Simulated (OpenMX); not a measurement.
# Nb (Im-3m) in OpenMX: further runs

Runs on Nb. Level: PBE. Tasks: band structure, single point, equation of state.

Program: OpenMX 3.8.5. These are calculated values, not measurements. Logs are shortened: lines on timing, memory, paths and dates and some standing lists are left out, and cuts for length are marked.

**Measured values to compare with.**

“Pressure effects on the electronic structure and superconductivity of (TaNb)0.67(HfZrTi)0.33 high entropy alloy”, 2019, arxiv:1910.08312 quotes, for a bulk crystal of Nb: bulk modulus 169 GPa.

The runs below are set against these values where they give the same quantity.

## Step 1: The structure

Symmetry: Im-3m, No. 229, cubic system. Conventional cell: a = 3.328 Å, b = 3.328 Å, c = 3.328 Å, α = 90.00°, β = 90.00°, γ = 90.00°. Around Nb (site symmetry m-3m) lie 8 Nb at 2.88 Å.

## Step 2: Band structure, PBE

Contents of Nb.dat:

```
System.CurrrentDirectory             ./
System.Name                          Nb
DATA.PATH                            ./DFT_DATA13
level.of.stdout                      1
level.of.fileout                     0
Species.Number                       1
<Definition.of.Atomic.Species
  Nb  Nb7.0-s3p2d1           Nb_PBE13
Definition.of.Atomic.Species>

Atoms.Number                         1
Atoms.SpeciesAndCoordinates.Unit     FRAC
<Atoms.SpeciesAndCoordinates
    1  Nb    0.0000000000    0.0000000000    0.0000000000   6.500  6.500
Atoms.SpeciesAndCoordinates>

Atoms.UnitVectors.Unit               Ang
<Atoms.UnitVectors
    -1.6639500000    1.6639500000    1.6639500000
     1.6639500000   -1.6639500000    1.6639500000
     1.6639500000    1.6639500000   -1.6639500000
Atoms.UnitVectors>

scf.XcType                           GGA-PBE
scf.SpinPolarization                 off
scf.ElectronicTemperature            580.226
scf.energycutoff                     400.0
scf.maxIter                          100
scf.EigenvalueSolver                 band
scf.Kgrid                            11 11 11
scf.Mixing.Type                      rmm-diisk
scf.Init.Mixing.Weight               0.05
scf.Min.Mixing.Weight                0.001
scf.Max.Mixing.Weight                0.3
scf.Mixing.History                   25
scf.Mixing.StartPulay                8
scf.criterion                        1.0e-8
scf.stress.tensor                    on
MD.Type                              nomd
Band.dispersion                      on
Band.Nkpath                          6
<Band.kpath
   17   0.000000  0.000000  0.000000    0.500000 -0.500000  0.500000  G H
   12   0.500000 -0.500000  0.500000    0.000000  0.000000  0.500000  H N
   12   0.000000  0.000000  0.500000    0.000000  0.000000  0.000000  N G
   15   0.000000  0.000000  0.000000    0.250000  0.250000  0.250000  G P
   15   0.250000  0.250000  0.250000    0.500000 -0.500000  0.500000  P H
    9   0.250000  0.250000  0.250000    0.000000  0.000000  0.500000  P N
Band.kpath>
```

Potentials or basis: OpenMX 2013 PBE set, Nb7.0-s3p2d1, grid cutoff 400 Ry.

Command:

```sh
$ openmx Nb.dat -nt 1 > Nb.std
```

Nb.out:

```text
Required cutoff energy (Ryd) for 3D-grids = 400.0000
      Used cutoff energy (Ryd) for 3D-grids = 391.2980, 391.2980, 391.2980
  Num. of grids of a-, b-, and c-axes = 28, 28, 28

  Num.Grid1.    28
  Num.Grid2.    28
  Num.Grid3.    28

  Cell_Volume =    124.359026819732 (Bohr^3)
  GridVol     =      0.005665043131 (Bohr^3)
  Cell vectors (bohr) of the grid cell (gtv)
    gtv_a = -0.112300341382,  0.112300341382,  0.112300341382
    gtv_b =  0.112300341382, -0.112300341382,  0.112300341382
    gtv_c =  0.112300341382,  0.112300341382, -0.112300341382
    |gtv_a| =  0.194509896981
    |gtv_b| =  0.194509896981
    |gtv_c| =  0.194509896981

***********************************************************

***********************************************************
                  SCF history at MD= 1
***********************************************************

   SCF=   1  NormRD=  1.000000000000  Uele= -14.067989782559
   SCF=   2  NormRD=  0.364823519788  Uele= -14.090221383518
   SCF=   3  NormRD=  0.338193146941  Uele= -14.112663536349
   SCF=   4  NormRD=  0.211475367397  Uele= -14.220104355002
   SCF=   5  NormRD=  0.135251088353  Uele= -14.282718843722
   SCF=   6  NormRD=  0.088588266902  Uele= -14.319108160631
   SCF=   7  NormRD=  0.059315608688  Uele= -14.340218026407
   SCF=   8  NormRD=  0.040436371325  Uele= -14.352455669925
   SCF=   9  NormRD=  0.003191632954  Uele= -14.370137054544
   SCF=  10  NormRD=  0.000069873029  Uele= -14.369425591511
   SCF=  11  NormRD=  0.000005544057  Uele= -14.369438520882
   SCF=  12  NormRD=  0.000001260387  Uele= -14.369436132885
   SCF=  13  NormRD=  0.000000281239  Uele= -14.369435139510
   SCF=  14  NormRD=  0.000000006844  Uele= -14.369435318968
   SCF=  15  NormRD=  0.000000000168  Uele= -14.369435314823

***********************************************************
        Total energy (Hartree) at MD = 1
***********************************************************

  Uele.        -14.369435314823

  Ukin.         17.862955880269
  UH0.        -808.552257070727
  UH1.           0.003988896203
  Una.         -30.098486080727
  Unl.           7.521461272626
  Uxc0.         -4.406735104300
  Uxc1.         -4.406735104300
  Ucore.       763.547617222232
  Uhub.          0.000000000000
  Ucs.           0.000000000000
  Uzs.           0.000000000000
  Uzo.           0.000000000000
  Uef.           0.000000000000
  UvdW           0.000000000000
  Utot.        -58.528190088725

  Note:

  Utot = Ukin+UH0+UH1+Una+Unl+Uxc0+Uxc1+Ucore+Uhub+Ucs+Uzs+Uzo+Uef+UvdW

  Uene:   band energy
  Ukin:   kinetic energy
  UH0:    electric part of screened Coulomb energy
  UH1:    difference electron-electron Coulomb energy
  Una:    neutral atom potential energy
  Unl:    non-local potential energy
  Uxc0:   exchange-correlation energy for alpha spin
  Uxc1:   exchange-correlation energy for beta spin
  Ucore:  core-core Coulomb energy
  Uhub:   LDA+U energy
  Ucs:    constraint energy for spin orientation
  Uzs:    Zeeman term for spin magnetic moment
  Uzo:    Zeeman term for orbital magnetic moment
  Uef:    electric energy by electric field
  UvdW:   semi-empirical vdW energy

  (see also PRB 72, 045121(2005) for the energy contributions)

  Chemical potential (Hartree)      -0.258227818680

***********************************************************
           Eigenvalues (Hartree) of SCF KS-eq.
***********************************************************

   Chemical Potential (Hatree) =  -0.25822781868040
   Number of States            =  13.00000000000008
   Eigenvalues
              Up-spin           Down-spin

   kloop=0
   k1=  -0.45454 k2=  -0.45455 k3=  -0.45454

    1   -2.24759117894002  -2.24759117894002
    2   -1.38781866949478  -1.38781866949478
    3   -1.38781856847550  -1.38781856847550
    4   -1.38271883865033  -1.38271883865033
    5   -0.37635669055231  -0.37635669055231
    6   -0.37635657069601  -0.37635657069601
    7   -0.13665279197589  -0.13665279197589
    8   -0.07743034374632  -0.07743034374632
    9   -0.07742897793099  -0.07742897793099
   10    0.11154398219807   0.11154398219807
   11    0.11154602165680   0.11154602165680
   12    0.13092247374528   0.13092247374528
   13    0.89451813625305   0.89451813625305
   [... 1 higher levels ...]

   kloop=1
   k1=  -0.45454 k2=  -0.45455 k3=  -0.36363

    1   -2.24871533144926  -2.24871533144926
    2   -1.39154256032863  -1.39154256032863
    3   -1.38575188791054  -1.38575188791054
    4   -1.37666399574033  -1.37666399574033
    5   -0.35838731721352  -0.35838731721352
    6   -0.34944829167702  -0.34944829167702
    7   -0.20852779474586  -0.20852779474586
    8   -0.13017010199188  -0.13017010199188
    9   -0.07049228465888  -0.07049228465888
   10    0.09051959977832   0.09051959977832
   11    0.14571202406835   0.14571202406835
   12    0.19959942757360   0.19959942757360
   13    1.15040606601045   1.15040606601045
   [... 1 higher levels ...]

   [... 663 further k-points ...]

   kloop=665
   k1=   0.00000 k2=  -0.00000 k3=   0.00000

    1   -2.26128463852925  -2.26128463852925
    2   -1.35681243900934  -1.35681243900934
    3   -1.35681238323967  -1.35681238323967
    4   -1.35666056205602  -1.35666056205602
    5   -0.47099198603198  -0.47099198603198
    6   -0.24683123763896  -0.24683123763896
    7   -0.24628182300330  -0.24628182300330
    8   -0.24628175979040  -0.24628175979040
    9   -0.14017319774494  -0.14017319774494
   10   -0.14017319263360  -0.14017319263360
   11    2.00295393390039   2.00295393390039
   12    2.00326779775987   2.00326779775987
   13    2.00326783215135   2.00326783215135
   [... 1 higher levels ...]

***********************************************************
                   Mulliken populations
***********************************************************

  Total spin moment (muB)   0.000000000

                    Up spin      Down spin     Sum           Diff
      1   Nb      6.500000000  6.500000000  13.000000000   0.000000000

 Sum of MulP: up   =     6.50000 down          =     6.50000
              total=    13.00000 ideal(neutral)=    13.00000

  Decomposed Mulliken populations

    1   Nb          Up spin      Down spin     Sum           Diff
            multiple
  s           0    0.999855308  0.999855308   1.999710616   0.000000000
   sum over m      0.999855308  0.999855308   1.999710616   0.000000000
  s           1    0.268230719  0.268230719   0.536461437   0.000000000
   sum over m      0.268230719  0.268230719   0.536461437   0.000000000
  s           2    0.016556334  0.016556334   0.033112668   0.000000000
   sum over m      0.016556334  0.016556334   0.033112668   0.000000000
   sum over m+mul  1.284642361  1.284642361   2.569284722   0.000000000
  px          0    0.994084564  0.994084564   1.988169128   0.000000000
  py          0    0.994084563  0.994084563   1.988169127   0.000000000
  pz          0    0.994084564  0.994084564   1.988169128   0.000000000
   sum over m      2.982253691  2.982253691   5.964507383   0.000000000
  px          1    0.079512725  0.079512725   0.159025449   0.000000000
  py          1    0.079512701  0.079512701   0.159025403   0.000000000
  pz          1    0.079512685  0.079512685   0.159025371   0.000000000
   sum over m      0.238538111  0.238538111   0.477076223   0.000000000
   sum over m+mul  3.220791803  3.220791803   6.441583606   0.000000000
  d3z^2-r^2   0    0.351303370  0.351303370   0.702606740   0.000000000
  dx^2-y^2    0    0.351303308  0.351303308   0.702606615   0.000000000
  dxy         0    0.430653105  0.430653105   0.861306209   0.000000000
  dxz         0    0.430652940  0.430652940   0.861305880   0.000000000
  dyz         0    0.430653114  0.430653114   0.861306228   0.000000000
   sum over m      1.994565836  1.994565836   3.989131672   0.000000000
   sum over m+mul  1.994565836  1.994565836   3.989131672   0.000000000

***********************************************************
       xyz-coordinates (Ang) and forces (Hartree/Bohr)
***********************************************************

<coordinates.forces
  1
    1    Nb     0.00000   0.00000   0.00000  -0.000000000000  0.000000000000 -0.000000000000
coordinates.forces>

***********************************************************
       Fractional coordinates of the final structure
***********************************************************

     1     Nb     0.00000000000000   0.00000000000000   0.00000000000000
```

It took 34 s on 1 thread of Intel Xeon 6975P-C (Granite Rapids), shared host; peak memory 0.35 GiB.

What came out:

```yaml
Free_energy: -1592.6483 eV
Pressure: -0.7 GPa
Band_gap_along_the_path: none (metal or under the smearing width)
```

Levels at the corners of the path, in eV from the Fermi level:
| point | band 4 | band 5 | band 6 | band 7 | band 8 | band 9 |
| --- | --- | --- | --- | --- | --- | --- |
| Γ | -29.89 | -5.79 | 0.31 | 0.33 | 0.33 | 3.21 |
| H | -30.71 | -3.55 | -3.55 | 5.35 | 5.36 | 5.36 |
| N | -29.93 | -3.58 | -1.57 | 2.27 | 3.18 | 3.85 |
| Γ | -29.89 | -5.79 | 0.31 | 0.33 | 0.33 | 3.21 |
| P | -30.56 | -1.08 | -1.07 | -1.07 | 3.94 | 3.94 |
| H|P | -30.71 | -3.55 | -3.55 | 5.35 | 5.36 | 5.36 |
| N | -29.93 | -3.58 | -1.57 | 2.27 | 3.18 | 3.85 |

Caveat: the basis of atomic orbitals isn't converged, which shifts pressures, moduli and gaps.

## Step 3: Single point, PBE, 18.43 Å³/atom

Nb.dat: that of step 2 with these lines changed.

```diff
@@ -37,13 +37,2 @@
 scf.criterion                        1.0e-8
-scf.stress.tensor                    on
 MD.Type                              nomd
-Band.dispersion                      on
-Band.Nkpath                          6
-<Band.kpath
-   17   0.000000  0.000000  0.000000    0.500000 -0.500000  0.500000  G H
-   12   0.500000 -0.500000  0.500000    0.000000  0.000000  0.500000  H N
-   12   0.000000  0.000000  0.500000    0.000000  0.000000  0.000000  N G
-   15   0.000000  0.000000  0.000000    0.250000  0.250000  0.250000  G P
-   15   0.250000  0.250000  0.250000    0.500000 -0.500000  0.500000  P H
-    9   0.250000  0.250000  0.250000    0.000000  0.000000  0.500000  P N
-Band.kpath>
```

Potentials or basis: OpenMX 2013 PBE set, Nb7.0-s3p2d1, fixed grid of 28 × 28 × 28 points.

Command:

```sh
$ openmx Nb.dat -nt 1 > Nb.std
```

Wall time 28 s (1 thread of Intel Xeon 6975P-C (Granite Rapids), shared host); peak memory 0.35 GiB.

Results (log left out):

```yaml
Free_energy: -1592.6483 eV
Band_gap_on_the_k_mesh: none (metal or under the smearing width)
```

Caveat: the basis of atomic orbitals isn't converged, which shifts pressures, moduli and gaps.

## Step 4: Single point, PBE, 18.06 Å³/atom (volume scaled by 0.98)

Nb.dat: that of step 3 with these lines changed.

```diff
@@ -18,5 +18,5 @@
 <Atoms.UnitVectors
-    -1.6639500000    1.6639500000    1.6639500000
-     1.6639500000   -1.6639500000    1.6639500000
-     1.6639500000    1.6639500000   -1.6639500000
+    -1.6527822138    1.6527822138    1.6527822138
+     1.6527822138   -1.6527822138    1.6527822138
+     1.6527822138    1.6527822138   -1.6527822138
 Atoms.UnitVectors>
@@ -26,3 +26,2 @@
 scf.ElectronicTemperature            580.226
-scf.energycutoff                     400.0
 scf.maxIter                          100
@@ -38 +37,3 @@
 MD.Type                              nomd
+scf.Ngrid                            28 28 28
+scf.energycutoff                     400.0
```

Command:

```sh
$ openmx Nb.dat -nt 1 > Nb.std
```

Wall time 38 s (1 thread of Intel Xeon 6975P-C (Granite Rapids), shared host); peak memory 0.36 GiB.

Results (log left out):

* Free energy: -1592.6453 eV
* Band gap on the k mesh: none (metal or under the smearing width)

Caveat: the basis of atomic orbitals isn't converged, which shifts pressures, moduli and gaps.

## Step 5: Single point, PBE, 18.80 Å³/atom (volume scaled by 1.02)

Nb.dat: that of step 4 with these lines changed.

```diff
@@ -18,5 +18,5 @@
 <Atoms.UnitVectors
-    -1.6527822138    1.6527822138    1.6527822138
-     1.6527822138   -1.6527822138    1.6527822138
-     1.6527822138    1.6527822138   -1.6527822138
+    -1.6749698576    1.6749698576    1.6749698576
+     1.6749698576   -1.6749698576    1.6749698576
+     1.6749698576    1.6749698576   -1.6749698576
 Atoms.UnitVectors>
```

Command:

```sh
$ openmx Nb.dat -nt 1 > Nb.std
```

It took 27 s on 1 thread of Intel Xeon 6975P-C (Granite Rapids), shared host; peak memory 0.34 GiB.

The run converged. Its results:

| Property | Result |
| --- | --- |
| Free energy | -1592.6426 eV |
| Band gap on the k mesh | none (metal or under the smearing width) |

Caveat: the basis of atomic orbitals isn't converged, which shifts pressures, moduli and gaps.

## Step 6: Single point, PBE, 17.69 Å³/atom (volume scaled by 0.96)

Nb.dat: that of step 5 with these lines changed.

```diff
@@ -18,5 +18,5 @@
 <Atoms.UnitVectors
-    -1.6749698576    1.6749698576    1.6749698576
-     1.6749698576   -1.6749698576    1.6749698576
-     1.6749698576    1.6749698576   -1.6749698576
+    -1.6414614324    1.6414614324    1.6414614324
+     1.6414614324   -1.6414614324    1.6414614324
+     1.6414614324    1.6414614324   -1.6414614324
 Atoms.UnitVectors>
```

Potentials or basis: OpenMX 2013 PBE set, Nb7.0-s3p2d1, fixed grid of 28 × 28 × 28 points.

Command:

```sh
$ openmx Nb.dat -nt 1 > Nb.std
```

Wall time 37 s (1 thread of Intel Xeon 6975P-C (Granite Rapids), shared host); peak memory 0.37 GiB.

It converged, with:

```yaml
Free_energy: -1592.6328 eV
Band_gap_on_the_k_mesh: none (metal or under the smearing width)
```

Caveat: the basis of atomic orbitals isn't converged, which shifts pressures, moduli and gaps.

## Step 7: Single point, PBE, 19.17 Å³/atom (volume scaled by 1.04)

Nb.dat: that of step 6 with these lines changed.

```diff
@@ -18,5 +18,5 @@
 <Atoms.UnitVectors
-    -1.6414614324    1.6414614324    1.6414614324
-     1.6414614324   -1.6414614324    1.6414614324
-     1.6414614324    1.6414614324   -1.6414614324
+    -1.6858465900    1.6858465900    1.6858465900
+     1.6858465900   -1.6858465900    1.6858465900
+     1.6858465900    1.6858465900   -1.6858465900
 Atoms.UnitVectors>
```

Command:

```sh
$ openmx Nb.dat -nt 1 > Nb.std
```

Wall time 27 s (1 thread of Intel Xeon 6975P-C (Granite Rapids), shared host); peak memory 0.34 GiB.

Results (log left out):

```
Free energy            : -1592.6292 eV
Band gap on the k mesh : none (metal or under the smearing width)
```

Caveat: the basis of atomic orbitals isn't converged, which shifts pressures, moduli and gaps.

## Step 8: Single point, PBE, 17.32 Å³/atom (volume scaled by 0.94)

Nb.dat: that of step 7 with these lines changed.

```diff
@@ -18,5 +18,5 @@
 <Atoms.UnitVectors
-    -1.6858465900    1.6858465900    1.6858465900
-     1.6858465900   -1.6858465900    1.6858465900
-     1.6858465900    1.6858465900   -1.6858465900
+    -1.6299823056    1.6299823056    1.6299823056
+     1.6299823056   -1.6299823056    1.6299823056
+     1.6299823056    1.6299823056   -1.6299823056
 Atoms.UnitVectors>
```

Command:

```sh
$ openmx Nb.dat -nt 1 > Nb.std
```

It took 36 s on 1 thread of Intel Xeon 6975P-C (Granite Rapids), shared host; peak memory 0.37 GiB.

The run converged. Its results:

```yaml
Free_energy: -1592.6101 eV
Band_gap_on_the_k_mesh: none (metal or under the smearing width)
```

Caveat: the basis of atomic orbitals isn't converged, which shifts pressures, moduli and gaps.

## Step 9: Single point, PBE, 19.53 Å³/atom (volume scaled by 1.06)

Nb.dat: that of step 8 with these lines changed.

```diff
@@ -18,5 +18,5 @@
 <Atoms.UnitVectors
-    -1.6299823056    1.6299823056    1.6299823056
-     1.6299823056   -1.6299823056    1.6299823056
-     1.6299823056    1.6299823056   -1.6299823056
+    -1.6965847559    1.6965847559    1.6965847559
+     1.6965847559   -1.6965847559    1.6965847559
+     1.6965847559    1.6965847559   -1.6965847559
 Atoms.UnitVectors>
```

Potentials or basis: OpenMX 2013 PBE set, Nb7.0-s3p2d1, fixed grid of 28 × 28 × 28 points.

Command:

```sh
$ openmx Nb.dat -nt 1 > Nb.std
```

Run time: 27 s. Hardware: 1 thread of Intel Xeon 6975P-C (Granite Rapids), shared host; peak memory 0.34 GiB.

The run converged. Its results:

- Free energy: -1592.6087 eV
- Band gap on the k mesh: none (metal or under the smearing width)

Caveat: the basis of atomic orbitals isn't converged, which shifts pressures, moduli and gaps.

## Step 10: Equation of state, PBE

Potentials or basis: OpenMX 2013 PBE set, Nb7.0-s3p2d1, fixed grid of 28 × 28 × 28 points.

No new run: the results of the series are fitted here.

What came out:

* Equilibrium volume: 18.37 Å³/atom
* Bulk modulus: 189 GPa
* Pressure derivative of the bulk modulus: 3.8

Energy against volume, from the lowest point:
```
volume (Å³/atom)  energy (meV/atom)
          17.322              38.27
          17.691              15.52
          18.060               2.99
          18.428               0.00
          18.797               5.75
          19.165              19.10
          19.534              39.66
```

Caveat: volumes in these bases differ from converged ones by about 1 %, for some elements by several; the basis of atomic orbitals isn't converged, which shifts pressures, moduli and gaps.

## Step 11: Comparison with measurements

Step 10. Against the measured bulk modulus of Nb, 169 GPa (quoted in “Pressure effects on the electronic structure and superconductivity of (TaNb)0.67(HfZrTi)0.33 high entropy alloy”, 2019, arxiv:1910.08312), the calculated 189 GPa is off by +11.9 %. The fit is for a static lattice scaled at fixed shape and fixed fractional positions.
